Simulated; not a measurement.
# SnO2: the effect of functional

SnO2:

```
Sn O
1.0
     1.59524    0.92101    4.73571
    -1.59524    0.92101    4.73571
     0.00000   -1.84202    4.73571
Sn O
1 2
Direct
  0.50000 0.50000 0.50000
  0.76283 0.76283 0.76283
  0.23717 0.23717 0.23717
```

Measurements of this composition are mostly on another form, of space group No. 136.

The cell isn't the ideal one: volume scaled by 0.96.

Alike in all runs:

| Quantity | Value |
| --- | --- |
| Program | unnamed code |
| Task | single point |
| Potentials or basis | all-electron LAPW, scalar-relativistic |
| Basis error allowed | 0.002 eV/atom |
| k mesh | 10 × 10 × 10 |
| Occupations | fermi-dirac, width 0.05 eV |
| Spin | no spin polarisation |

```tsv
functional	cutoff	gap on the mesh (eV)	pressure (GPa)	largest force (eV/Å)
LDA	363 eV (chosen from the basis error)	2.04	-3.5	0.25
PBEsol	364 eV (chosen from the basis error)	?	?	?
r2SCAN	364 eV (chosen from the basis error)	2.74	-1.1	0.18
```

Question: What does the run with functional PBEsol give?

Answer: gap on the mesh 2.13 eV; pressure 0.8 GPa; largest force 0.04 eV/Å.

Caveats: spin-orbit coupling is left out, which moves the levels of the heavy elements.

A k mesh can miss the band edges.

Wall time of the runs with 3 atoms in the input: LDA single point, 25 s; PBEsol single point, 28 s; r2SCAN single point, 31 s. They ran on 2 threads of Arm Neoverse V1. The times give a sense of scale, and aren't a controlled comparison. The hosts were shared with other jobs. The program was a development build.
